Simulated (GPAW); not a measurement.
A run of GPAW 26.7.0:

run.py

```python
from ase import Atoms
from ase.dft.bandgap import bandgap
from ase.io import write
from ase.units import GPa
from gpaw import GPAW, PW

atoms = Atoms(['Pb', 'Pb', 'O', 'O'],
              cell=[[3.99, 0.0, 0.0],
                    [0.0, 3.99, 0.0],
                    [0.0, 0.0, 5.01]],
              scaled_positions=[[0.5, 0.0, 0.76],
                                [0.0, 0.5, 0.24],
                                [0.5, 0.5, 0.0],
                                [0.0, 0.0, 0.0]],
              pbc=True)

calc = GPAW(mode=PW(650),
            xc='PBE',
            kpts={'size': (5, 5, 4), 'gamma': True},
            occupations={'name': 'fermi-dirac', 'width': 0.05},
            nbands=33,
            maxiter=120,
            txt='gpaw.txt')
atoms.calc = calc
energy = atoms.get_potential_energy()
forces = atoms.get_forces()
stress = atoms.get_stress()
calc.write('gs.gpw')
write('result.traj', atoms)
print(f'Energy: {energy:.6f} eV')
print('Forces (eV/A):')
print(forces.round(4))
print('Stress (GPa):', (stress / GPa).round(3))
print('Fermi level:', round(calc.get_fermi_level(), 4), 'eV')
print(f'Gap: {bandgap(calc)[0]:.4f} eV, direct: {bandgap(calc, direct=True)[0]:.4f} eV')
```

Potentials or basis: GPAW PAW data sets (gpaw-data 1.2.1), pw.

Command:

```sh
$ OMP_NUM_THREADS=1 python run.py
```

Hardware: 1 thread of Intel(R) Xeon(R) 6975P-C (Granite Rapids) (shared host).

**Question.** Estimate the wall time of this run.

**Answer.** Run time: 20 s on 1 thread of Intel(R) Xeon(R) 6975P-C (Granite Rapids), with other jobs on the host, peak memory 0.19 GiB. Counts: scf iterations 10, plane waves 3049, bands 33, k points 18.
